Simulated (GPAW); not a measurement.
The system is GaN.

```
CELL_PARAMETERS angstrom
3.21154 0.00000 0.00000
-1.60577 2.78127 0.00000
0.00000 0.00000 10.35684
ATOMIC_POSITIONS crystal
Ga 0.00000 0.00000 0.78587
Ga 0.66667 0.33333 0.03735
Ga 0.33333 0.66667 0.53735
Ga 0.00000 0.00000 0.28587
N 0.00000 0.00000 0.09304
N 0.66667 0.33333 0.34375
N 0.00000 0.00000 0.59304
N 0.33333 0.66667 0.84374
```

The cell is a database's computed one.

| Item | Value |
| --- | --- |
| Program | GPAW 26.7.0 |
| Task | relaxation of cell and atoms |
| Functional | revTPSS |
| Potentials or basis | GPAW PAW data sets (gpaw-data 1.2.1) |
| Cutoff | 800 eV |
| Basis | pw |
| k mesh | 6 × 6 × 2 |
| Occupations | fermi-dirac, width 0.05 eV |
| Spin | no spin polarisation |

At the start: pressure 2.6 GPa; volume 11.56 Å³/atom.

Question: Where does the relaxation end?

Answer: Over 14 steps the energy falls by 42.9 meV/atom and the volume is 11.18 Å³/atom (-3.3 %); space group P6_3mc (No. 186, to 0.05 Å).

The path:
```
step  energy change (eV)  largest force (eV/Å)  pressure (GPa)  volume (Å³)
   1              0.0000                0.9439            2.65        92.51
   2             -0.0414                0.8685            1.76        92.60
   3             -0.2382                0.3314           -7.21        93.46
   4             -0.2621                0.1961           -5.34        93.11
   5             -0.2733                0.1275           -4.86        92.83
   6             -0.3190                0.5088           -1.90        90.67
   7             -0.3298                0.4063           -1.40        90.24
   8             -0.3405                0.0843            0.11        89.35
   9             -0.3409                0.0492            0.24        89.34
  10             -0.3412                0.0174            0.35        89.32
  11             -0.3416                0.0296            0.33        89.33
  12             -0.3420                0.0450            0.22        89.37
  13             -0.3424                0.0530            0.09        89.42
  14             -0.3430                0.0334           -0.02        89.47
```

Final structure:
```
Ga N
1.0
     3.15330    0.00000    0.00000
    -1.57665    2.73084    0.00000
     0.00000    0.00000   10.39047
Ga N
4 4
Direct
  0.00000 0.00000 0.78146
  0.66667 0.33333 0.02177
  0.33333 0.66667 0.52177
  0.00000 0.00000 0.28146
  0.00000 0.00000 0.09405
  0.66667 0.33333 0.36251
  0.00000 0.00000 0.59405
  0.33333 0.66667 0.86251
```

Caveat: the k mesh is coarse; the data sets keep Ga 3d, Li 1s and Be 1s frozen, and some such compounds lay over 1.5 % in volume off other programs; the real-space grid changes only in steps as the cell moves; the PAW data sets were made with another functional, which shifts forces and pressure a little.

Run time: the revTPSS cell relaxation behind this (8 atoms in its input) took 31 min of wall time on one thread of AMD EPYC 7B13 (Zen 3). The host was shared with other jobs, which can slow a run.
